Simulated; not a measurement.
**Will it converge? YbN**

System: YbN, an experimental structure (space group Fm-3m); the cell holds 2 atoms. Source: COD entry 9008771, which need not be the ambient phase.

```
CELL_PARAMETERS angstrom
0.00000 2.39260 2.39260
2.39260 0.00000 2.39260
2.39260 2.39260 0.00000
ATOMIC_POSITIONS crystal
Yb 0.00000 0.00000 0.00000
N 0.50000 0.50000 0.50000
```

Atoms are numbered from 1 in the order listed.

Theory: development build ahead of 0.2.0, DFT, PBE, PAW, plane waves, scalar-relativistic.

* Plane-wave cutoff: 420 eV
* k-point mesh: 7×7×7 (Γ-centred)
* Occupations: Fermi–Dirac smearing, 0.03 eV
* Valence electrons: 29
* Spin: off

The starting density is a sum of atomic densities corrected by a trained network, so it is already close to self-consistency.

Spin–orbit coupling is left out, so orbital moments of the f shell are missing. A semilocal functional without U tends to delocalise d and f electrons. Spin is off, though the compound may be magnetic.

Default run: converged in 7 iterations, with no gap on the k-mesh. The search for lower states is off, and runs that name a mixer don't switch to direct minimisation.

(1) Outcome with cutoff in an unknown unit?

(2) Outcome with linear mixing, β 0.7, Kerker (limit 100 iterations)?

(3) Change to density-residual threshold 1e-3 eV. Does it converge, and to what?

(4) Rank these settings by the iterations they needed, fewest first.
A. direct minimisation
B. Broyden, β 0.5, history 8, no preconditioner
C. default SCF settings

Answers

(1) Input refused. YAML parse error: error: line 13 column 12: unknown unit factor `ev/atom` [...]

(2) Not converged after 100 iterations. The run falls into a cycle of 2 steps and the residual stays around 1e+03 eV: the energy estimate swings by 630 eV, as each step overshoots and the next one undoes it.

(3) Converged in 6 iterations: the same free energy, the program's other tests kept it going past the loose threshold.

(4) A (5), C (7), B (10).

Timing: 5 of the runs behind this (inputs of 2 atoms; 1 unconverged or failed) lasted 0.58 to 14 s of wall time each (median 1.2 s), on 2 threads of Arm Neoverse V1. Launch command: `dft run input.yaml --threads 2 --pin off --max-ram 5120MiB --backend cpu --events-out ev --progress --plain --runs-dir out`. The hosts were shared with other jobs, which can slow a run.
